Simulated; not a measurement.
# MnRh (Pm-3m): further runs

The runs below take MnRh through relaxation of cell and atoms, with PBE+D4, revPBE+D4.

Program: an electronic-structure code. These are calculated values, not measurements. Logs are shortened: lines on timing, memory, paths and dates and some standing lists are left out, and cuts for length are marked.

## (1) Starting point

It takes space group Pm-3m (No. 221, cubic). The conventional cell has a = 3.044 Å, b = 3.044 Å, c = 3.044 Å, α = 90.00°, β = 90.00°, γ = 90.00°. Rh (site symmetry m-3m) is surrounded by 8 Mn at 2.64 Å. Mn (site symmetry m-3m) is surrounded by 8 Rh at 2.64 Å.

## (2) Relaxation of cell and atoms, PBE+D4, collinear spin, ferromagnetic start

Input file input.yaml:

```yaml
crystal:
  lattice:
    - [3.044, 0.0, 0.0]
    - [0.0, 3.044, 0.0]
    - [0.0, 0.0, 3.044]
  atoms:
    - { symbol: Rh, position: [0.5, 0.5, 0.5], spin: 0.6 }
    - { symbol: Mn, position: [0.0, 0.0, 0.0], spin: 4.0 }
hamiltonian:
  xc: pbe
  pseudopotentials: { kind: paw }
  dispersion: d4
magnetization:
  spin_polarized: true
kpoints:
  mp_grid: { grid: [9, 9, 9] }
scf:
  occupations: { method: fermi_dirac, width: 0.05 }
output:
  forces: true
  stress: true
  eigenvalues: true
  write_density: true
  write_potential: true
  elf: true
  volumetric_format: npy
relax:
  f_tol: 0.01
  max_steps: 40
  cell: { stress_tol: 0.05 }
```

Potentials or basis: built-in PAW.

On the command line:

```sh
> dft run input.yaml --threads 2 --pin off --max-ram 5632MiB --backend cpu --events-out ev --progress --plain --runs-dir out
```

Log:

```text
Warning: RAYON_NUM_THREADS=2 ignored (pool sized by the plan → 2); use --threads N
Engine: dft, x86_64-unknown-linux-gnu
Pseudopotentials: kind: paw
Pseudopotential: Rh, paw, valence charge 17, recommended cutoff 420 eV (normal), Rh.paw
Pseudopotential: Mn, paw, valence charge 15, recommended cutoff 420 eV (normal), Mn.paw
Functional definition: PBE
  parameter kappa = 0.804
  parameter beta = 0.06672455060314922
  exchange = pbe_x(kappa = kappa, mu = beta*pi^2/3)
  correlation = pbe_c(beta = beta)
Crystal: 2 atoms, lattice volume = 28.206 Å³
Basis set: ecut = 420 eV, 515 PW (Γ), exchange–correlation on 48×48×48 points (8 copies of the dense FFT grid, shifted against one another)
Bands: 23, of which v1, the nominal top of the filled ones, is band 16 counted from 1 (15 counted from 0)
Symmetry: 48 space group operations
Space group: Pm-3m (ITA 221), of the structure as read, at distance tolerance 3.0e-5 Å
Magnetic group: BNS 221.92 (UNI 1594), of the structure as read, at distance tolerance 3.0e-5 Å
k-points: 35 of 729
Non-local potential: Rh, projectors of the file, l = 0: 3, l = 1: 2, l = 2: 2, l = 3: 1
Non-local potential: Mn, projectors of the file, l = 0: 3, l = 1: 2, l = 2: 3, l = 3: 1
PAW form: soft (Blöchl's): semilocal exchange-correlation on the pseudo side does not see the compensation charge
PAW one-centre angular grid: Rh, 590 points (default); XC on 64 Gauss nodes
PAW one-centre angular grid: Mn, 590 points (default); XC on 64 Gauss nodes
Initial density: superposition of atomic densities (chi_scale 0.1, normalization cell)
Starting moments: Σ|m| = 4.6 μB on 2 of 2 sites
Initial wavefunctions: pseudopotential atomic-orbital guess
Functional: x = pbe(κ = 0.804, μ = 0.2195149727645171), c = pbe(β = 0.06672455060314922)
SCF iter   1: F=—  HF=-10303.650993 eV  |F-HF|=—  |Δ(HF+E_count)|=         —  Δρ=5.09e-2 (↑5.09e-2 ↓5.06e-2)  dr2=2.49e0  dr2_m=1.41e-1  M=4.001 μB ∫|m|=4.044 μB  β_m=0.30  ethr=3.10e-3  ⟨swp⟩=4.7  Hψ=6128  notcnv=0
Mixer restart at iter 1: flushing history
preconditioner: auto → none  [metal: Δε(μ)=0.057 eV  Ē_g=8.959 eV  σ=0.050 eV  W_gap=0.28  n_scr=6 (ndim 8)  ℏωp=28.0 eV  f_vac=0.000  D(μ)=1.62/eV (n_scr^D=18)  sad-step TF]
SCF iter   2: F=—  HF=-10303.098741 eV  |F-HF|=—  |Δ(HF+E_count)|=   5.52e-1  Δρ=3.31e-2 (↑2.90e-2 ↓3.31e-2)  dr2=9.52e-1  dr2_m=6.38e-2  M=4.025 μB ∫|m|=4.074 μB  β_m=0.51  ethr=3.10e-3  ⟨swp⟩=2.0  Hψ=2552  notcnv=0  defer=85
SCF iter   3: F=—  HF=-10303.111718 eV  |F-HF|=—  |Δ(HF+E_count)|=   1.30e-2  Δρ=1.85e-2 (↑1.85e-2 ↓1.06e-2)  dr2=2.15e-1  dr2_m=9.35e-3  M=4.062 μB ∫|m|=4.116 μB  β_m=0.42  ethr=2.97e-3  ⟨swp⟩=2.3  Hψ=2604  notcnv=0  defer=85
SCF iter   4: F=—  HF=-10303.072428 eV  |F-HF|=—  |Δ(HF+E_count)|=         —  Δρ=6.78e-3 (↑6.72e-3 ↓6.78e-3)  dr2=1.44e-2  dr2_m=5.42e-3  M=4.076 μB ∫|m|=4.132 μB  β_m=0.42  ethr=6.71e-4  ⟨swp⟩=2.5  Hψ=2820  notcnv=0  defer=75
Mixer restart at iter 4: flushing history
SCF iter   5: F=—  HF=-10303.098160 eV  |F-HF|=—  |Δ(HF+E_count)|=   2.57e-2  Δρ=5.27e-3 (↑5.27e-3 ↓3.30e-3)  dr2=4.96e-3  dr2_m=3.23e-3  M=4.075 μB ∫|m|=4.134 μB  β_m=0.49  ethr=4.51e-5  ⟨swp⟩=2.3  Hψ=2905  notcnv=0  defer=75
SCF iter   6: F=—  HF=-10303.107683 eV  |F-HF|=—  |Δ(HF+E_count)|=   9.52e-3  Δρ=3.71e-3 (↑3.60e-3 ↓3.71e-3)  dr2=9.50e-3  dr2_m=1.15e-3  M=4.082 μB ∫|m|=4.145 μB  β_m=0.47  ethr=1.55e-5  ⟨swp⟩=2.0  Hψ=2898  notcnv=0  defer=75
SCF iter   7: F=—  HF=-10303.114896 eV  |F-HF|=—  |Δ(HF+E_count)|=   7.21e-3  Δρ=1.18e-3 (↑1.18e-3 ↓7.43e-4)  dr2=2.83e-4  dr2_m=1.75e-4  M=4.084 μB ∫|m|=4.151 μB  β_m=0.71  ethr=1.55e-5  ⟨swp⟩=2.4  Hψ=2960  notcnv=0  defer=75
SCF iter   8: F=—  HF=-10303.115556 eV  |F-HF|=—  |Δ(HF+E_count)|=   6.60e-4  Δρ=8.61e-4 (↑8.61e-4 ↓7.83e-4)  dr2=5.04e-4  dr2_m=3.81e-5  M=4.083 μB ∫|m|=4.152 μB  β_m=0.71  ethr=8.86e-7  ⟨swp⟩=2.0  Hψ=2807  notcnv=0  defer=75
SCF iter   9: F=—  HF=-10303.115374 eV  |F-HF|=—  |Δ(HF+E_count)|=   1.82e-4  Δρ=1.08e-4 (↑1.08e-4 ↓9.52e-5)  dr2=3.26e-6  dr2_m=1.74e-6  M=4.084 μB ∫|m|=4.153 μB  β_m=0.85  ethr=8.86e-7  ⟨swp⟩=2.1  Hψ=2435  notcnv=0  defer=75
SCF iter  10: F=—  HF=-10303.115375 eV  |F-HF|=—  |Δ(HF+E_count)|=   2.74e-7  Δρ=4.36e-5 (↑4.36e-5 ↓2.38e-5)  dr2=5.25e-7  dr2_m=1.50e-7  M=4.084 μB ∫|m|=4.153 μB  β_m=0.93  ethr=1.02e-8  ⟨swp⟩=1.6  Hψ=1922  notcnv=0  defer=75
SCF iter  11: F=—  HF=-10303.115375 eV  |F-HF|=—  |Δ(HF+E_count)|=   1.14e-7  Δρ=6.46e-6 (↑6.46e-6 ↓3.18e-6)  dr2=2.03e-8  dr2_m=1.24e-9  M=4.084 μB ∫|m|=4.153 μB  β_m=0.87  ethr=1.64e-9  ⟨swp⟩=2.0  Hψ=2387  notcnv=0  defer=75
SCF iter  12: F=-10303.115375 eV  HF=-10303.115375 eV  |F-HF|=3.94e-9  |Δ(HF+E_count)|=   1.51e-9  Δρ=2.00e-6 (↑1.45e-6 ↓2.00e-6)  dr2=4.27e-9  dr2_m=3.14e-11  M=4.084 μB ∫|m|=4.153 μB  ethr=6.35e-11  ⟨swp⟩=8.0  Hψ=9047  notcnv=0
SCF 1 converged in 12 iterations: F = -10303.115375 eV  dr2 = 4.27e-9
[... 48 lines left out ...]
SCF iter   3: F=—  HF=-10303.144468 eV  |F-HF|=—  |Δ(HF+E_count)|=   8.28e-8  Δρ=2.41e-5 (↑2.14e-5 ↓2.41e-5)  dr2=8.18e-8  dr2_m=3.10e-8  M=4.049 μB ∫|m|=4.109 μB  β_m=0.51  ethr=4.31e-9  ⟨swp⟩=2.4  Hψ=2448  notcnv=0
SCF iter   4: F=—  HF=-10303.144468 eV  |F-HF|=—  |Δ(HF+E_count)|=   4.36e-7  Δρ=1.11e-5 (↑5.24e-6 ↓1.11e-5)  dr2=6.17e-8  dr2_m=5.14e-9  M=4.049 μB ∫|m|=4.109 μB  β_m=0.58  ethr=2.56e-10  ⟨swp⟩=2.3  Hψ=2526  notcnv=0
SCF iter   5: F=—  HF=-10303.144469 eV  |F-HF|=—  |Δ(HF+E_count)|=   1.78e-7  Δρ=9.78e-6 (↑6.57e-6 ↓9.78e-6)  dr2=2.35e-8  dr2_m=1.33e-8  M=4.049 μB ∫|m|=4.109 μB  β_m=0.79  ethr=1.93e-10  ⟨swp⟩=2.3  Hψ=2599  notcnv=0
SCF iter   6: F=—  HF=-10303.144469 eV  |F-HF|=—  |Δ(HF+E_count)|=   1.87e-7  Δρ=5.77e-6 (↑5.77e-6 ↓1.86e-6)  dr2=1.54e-8  dr2_m=1.30e-9  M=4.049 μB ∫|m|=4.109 μB  β_m=0.86  ethr=7.35e-11  ⟨swp⟩=2.3  Hψ=2777  notcnv=0
SCF iter   7: F=—  HF=-10303.144469 eV  |F-HF|=—  |Δ(HF+E_count)|=   5.28e-9  Δρ=8.93e-7 (↑8.93e-7 ↓3.34e-7)  dr2=2.17e-10  dr2_m=5.89e-11  M=4.049 μB ∫|m|=4.109 μB  β_m=0.93  ethr=4.80e-11  ⟨swp⟩=2.1  Hψ=2262  notcnv=0
SCF iter   8: F=—  HF=-10303.144469 eV  |F-HF|=—  |Δ(HF+E_count)|=  7.28e-12  Δρ=1.71e-7 (↑1.71e-7 ↓7.60e-8)  dr2=9.61e-12  dr2_m=2.01e-12  M=4.049 μB ∫|m|=4.109 μB  β_m=0.96  ethr=1.00e-12  ⟨swp⟩=2.3  Hψ=2317  notcnv=0
SCF iter   9: F=-10303.144469 eV  HF=-10303.144469 eV  |F-HF|=3.64e-12  |Δ(HF+E_count)|=  1.46e-11  Δρ=1.07e-7 (↑1.07e-7 ↓4.55e-8)  dr2=4.75e-12  dr2_m=3.73e-13  M=4.049 μB ∫|m|=4.109 μB  ethr=1.00e-12  ⟨swp⟩=3.7  Hψ=6034  notcnv=0
SCF 5 converged in 9 iterations: F = -10303.144469 eV  dr2 = 4.75e-12
relax step   5: F+E_penalty+E_count = -10303.14446881 eV  Δ(F+E_penalty+E_count) = +7.443e-4 eV  max|allowed force component| = 1.085e-29 eV/Å  Δτ_max = 0.0000 Å  P = +0.006 GPa  Ω = 27.031 Å³  stress off target by 6.16e-3 GPa  SCF on the basis re-selected at this cell (its energy is not comparable with the rows above)  (9 SCF iters)
basis re-selected at this cell: Δ(F+E_penalty+E_count) = +7.443e-4 eV, ΔP = +0.017 GPa vs the last step (what re-selecting the basis moved, of the pressure what is left beyond the Pulay correction that the steps carried, after the strain that the cell walked since its last selection, with what the two solves' SCF thresholds leave and, on support functions, any second-order correction that the steps lacked; it is no measure of the basis error at this ecutwfc). This SCF's stress stands 6.16e-3 GPa from its target on what of the cell is left free (relax.cell.stress_tol is 5.00e-2 GPa) and its largest allowed force component is 1.08e-29 eV/Å (relax.f_tol is 1.00e-2 eV/Å): within both
SCF converged after 9 iterations
Magnetization: 4.0488 μB (18.0244 up, 13.9756 down)
Absolute magnetization: 4.1081 μB (∫|ρ↑−ρ↓|, with the PAW one-centre terms)
Spin contamination: 0.1060 ħ² per cell (⟨S²⟩ above its minimum at these occupations)
Per-site moments (μB) at R_I (Å): [(0.55208271117252, 1.072121715202663), (3.395152170868908, 1.072121715202663)]
Free energy (F): -10303.144469 eV
Harris-Foulkes:  -10303.144469 eV  (|F-HF|=3.64e-12)
Internal energy: -10303.129291 eV  (E = F + TS)
E sigma→0 (E₀):  -10303.136880 eV
Entropy (-TS):   -0.015178 eV (-7.589 meV/atom)
Fermi energy:    19.377532 eV
--- Per-component energies (eV) ---
  E_band       = -304.158687
  E_kinetic    = 876.254769
  E_local      = -3364.292196  (includes V_loc(G=0)·N_el)
  E_nonlocal   = 600.478447
  E_hartree    = 1289.712062
  E_xc         = -335.422503
  E_vxc        = -423.841299  (∫ρ·V_xc dr)
  E_paw        = -4888.934582  (= ΣΔE_a)
  E_vpaw       = -572.183489  (= ΣTr[D̂ρ^β])
  E_aug_tail   = 0.000801  (compensation charges beyond the density's cutoff)
  E_ewald      = -4479.813568
  E_disp       = -1.112521  (pairwise vdW)
  E_smearing   = -0.015178  (= −TS)
  E_closure    = -0.000000  (closes the sum)
  Σ components = -10303.144469   (vs F -10303.144469, Δ=0.00e0)
--- Forces (eV/Å), atoms counted from 1 ---
  atom   1  Rh     0.00000000     0.00000000     0.00000000
  atom   2  Mn    -0.00000000    -0.00000000    -0.00000000
  max |Σ_I F_I| component: 2.04e-29 eV/Å
--- Stress (GPa, compression-positive) ---
        0.006158       0.000000      -0.000000
        0.000000       0.006158       0.000000
       -0.000000       0.000000       0.006158
  P = ⅓ Tr σ = 0.0062 GPa (0.062 kbar)
--- Band table (eV; the first three rows and the last of 70) ---
  k-point 0 ↑: bands = ["-61.5521", "-59.2549", "-30.2707", "-30.2707", "-30.2707", "-27.0947", "-27.0947", "-27.0947", "11.2559", "13.8059", "13.8059", "16.6079", "16.6079", "16.6079", "18.2201", "18.2201", "19.6849", "19.6849", "19.6849", "28.1388", "28.1388", "28.1388", "35.5061"]
  k-point 1 ↑: bands = ["-61.5513", "-59.2542", "-30.2759", "-30.2691", "-30.2691", "-27.1113", "-27.0951", "-27.0951", "11.5024", "13.9204", "13.9565", "16.6057", "16.6057", "16.6896", "18.0731", "18.2776", "19.3895", "19.3895", "19.5835", "26.9723", "28.7045", "28.7045", "35.2405"]
  k-point 2 ↑: bands = ["-61.5494", "-59.2525", "-30.2889", "-30.2650", "-30.2650", "-27.1529", "-27.0959", "-27.0959", "12.2000", "14.2543", "14.3470", "16.6220", "16.6220", "16.9265", "17.6556", "18.4400", "18.7136", "18.7136", "19.2966", "24.6887", "30.1768", "30.1768", "34.6518"]
  k-point 34 ↓: bands = ["-58.7619", "-57.7721", "-26.7827", "-26.7472", "-26.7472", "-26.6022", "-26.6022", "-26.5660", "15.3861", "15.4971", "15.4971", "18.2504", "18.2504", "18.2962", "19.9124", "19.9124", "21.9765", "21.9765", "26.9634", "28.2624", "28.2624", "28.9217", "30.2332"]
--- Relaxed structure (4 steps of the walk, 4 accepted, 1 SCFs on fresh bases) ---
  F+E_penalty+E_count = -10303.14446881 eV   max|allowed force component| = 1.085e-29 eV/Å   (the final SCF, on the basis selected at the relaxed cell)
  cell:  # Å, volume = 27.0314 Å³
    - [3.001162476976004, 1.2839532962581572e-34, 3.209883240645393e-34]
    - [-1.2839532962581572e-34, 3.001162476976004, -1.925929944387236e-34]
    - [6.419766481290786e-35, -1.925929944387236e-34, 3.001162476976004]
  atoms:
    - { symbol: Rh, position: [0.5, 0.5, 0.5] }
    - { symbol: Mn, position: [8.99116643605259e-48, -1.598219213734053e-35, -1.5817427269937587e-35] }
```

Wall time 27 s (2 threads of Intel Xeon at 2.50GHz (Skylake/Cascade Lake), shared host); peak memory 0.38 GiB.

What came out:

```
Free energy                            : -10303.1445 eV
Relaxed volume                         : 13.52 Å³/atom
Relaxed cell                           : a = 3.001 Å, b = 3.001 Å, c = 3.001 Å, α = 90.00°, β = 90.00°, γ = 90.00°
Space group after relaxing (to 0.05 Å) : Pm-3m (No. 221)
Energy gained by relaxing              : 14.5 meV/atom
Ionic steps                            : 5
Pressure after relaxing                : 0.0 GPa
Band gap on the k mesh                 : none (metal or under the smearing width)
Net moment                             : 4.05 μB per cell
Absolute moment                        : 4.11 μB per cell
Site moments                           : Rh +0.55; Mn +3.40 μB
```

Step by step:
```
step  energy change (eV)  largest force (eV/Å)  volume (Å³)
   1              0.0000                0.0000        28.21
   2             -0.0264                0.0000        26.64
   3             -0.0298                0.0000        27.07
   4             -0.0298                0.0000        27.03
   5             -0.0291                0.0000        27.03
```

Final structure:
```cif
data_structure
_symmetry_space_group_name_H-M 'P 1'
_symmetry_Int_Tables_number 1
_cell_length_a 3.0012
_cell_length_b 3.0012
_cell_length_c 3.0012
_cell_angle_alpha 90.000
_cell_angle_beta 90.000
_cell_angle_gamma 90.000
_cell_volume 27.03
loop_
_atom_site_label
_atom_site_type_symbol
_atom_site_fract_x
_atom_site_fract_y
_atom_site_fract_z
_atom_site_occupancy
Rh1 Rh 0.50000 0.50000 0.50000 1
Mn1 Mn 0.00000 0.00000 0.00000 1
```

Levels at points of the mesh, in eV from the Fermi level:
Spin up:
```tsv
k point	band 14	band 15	band 16	band 17	band 18	band 19	band 20	band 21	band 22	band 23
(0.00, 0.00, 0.00)	-2.77	-1.16	-1.16	0.31	0.31	0.31	8.76	8.76	8.76	16.13
```
Spin down:
```
           k point  band 10  band 11  band 12  band 13  band 14  band 15  band 16  band 17  band 18  band 19
(0.00, 0.00, 0.00)    -4.52    -4.52    -1.60    -1.60    -1.60     1.61     1.61     2.58     2.58     2.58
```

Caveat: the plane-wave basis is chosen anew once the cell has moved, so the energies of steps on either side of that aren't comparable; pairwise dispersion overbinds metals, which lowers pressure and volume.

## (3) Relaxation of cell and atoms, revPBE+D4, collinear spin, ferromagnetic start

input.yaml: that of step 2 with these lines changed.

```diff
@@ -9,3 +9,3 @@
 hamiltonian:
-  xc: pbe
+  xc: revpbe
   pseudopotentials: { kind: paw }
```

Potentials or basis: built-in PAW.

On the command line:

```sh
> dft run input.yaml --threads 2 --pin off --max-ram 5632MiB --backend cpu --events-out ev --progress --plain --runs-dir out
```

Wall time 27 s (2 threads of Intel Xeon at 2.50GHz (Skylake/Cascade Lake), shared host); peak memory 0.37 GiB.

Results (log left out):

```
Free energy                            : -10312.5826 eV
Relaxed volume                         : 13.46 Å³/atom
Relaxed cell                           : a = 2.997 Å, b = 2.997 Å, c = 2.997 Å, α = 90.00°, β = 90.00°, γ = 90.00°
Space group after relaxing (to 0.05 Å) : Pm-3m (No. 221)
Energy gained by relaxing              : 17.0 meV/atom
Ionic steps                            : 5
Pressure after relaxing                : 0.0 GPa
Band gap on the k mesh                 : none (metal or under the smearing width)
Net moment                             : 4.06 μB per cell
Absolute moment                        : 4.12 μB per cell
Site moments                           : Rh +0.54; Mn +3.42 μB
```

Step by step:
```csv
step,energy change (eV),largest force (eV/Å),volume (Å³)
1,0.0000,0.0000,28.21
2,-0.0314,0.0000,26.52
3,-0.0349,0.0000,26.97
4,-0.0350,0.0000,26.93
5,-0.0339,0.0000,26.93
```

Final structure:
```xyz
2
Lattice="2.9974 0.0000 0.0000 0.0000 2.9974 0.0000 0.0000 0.0000 2.9974" Properties=species:S:1:pos:R:3 pbc="T T T"
Rh    1.4987    1.4987    1.4987
Mn    0.0000    0.0000    0.0000
```

Levels at points of the mesh, in eV from the Fermi level:
Spin up:
| k point | band 14 | band 15 | band 16 | band 17 | band 18 | band 19 | band 20 | band 21 | band 22 | band 23 |
| --- | --- | --- | --- | --- | --- | --- | --- | --- | --- | --- |
| (0.00, 0.00, 0.00) | -2.79 | -1.17 | -1.17 | 0.31 | 0.31 | 0.31 | 8.81 | 8.81 | 8.81 | 16.15 |
Spin down:
```
           k point  band 11  band 12  band 13  band 14  band 15  band 16  band 17  band 18
(0.00, 0.00, 0.00)    -4.53    -1.59    -1.59    -1.59     1.66     1.66     2.62     2.62
```

Caveat: the plane-wave basis is chosen anew once the cell has moved, so the energies of steps on either side of that aren't comparable; pairwise dispersion overbinds metals, which lowers pressure and volume; the PAW data sets come from PBE, with cores solved anew for the run's functional, which leaves a small shift of forces and pressure.
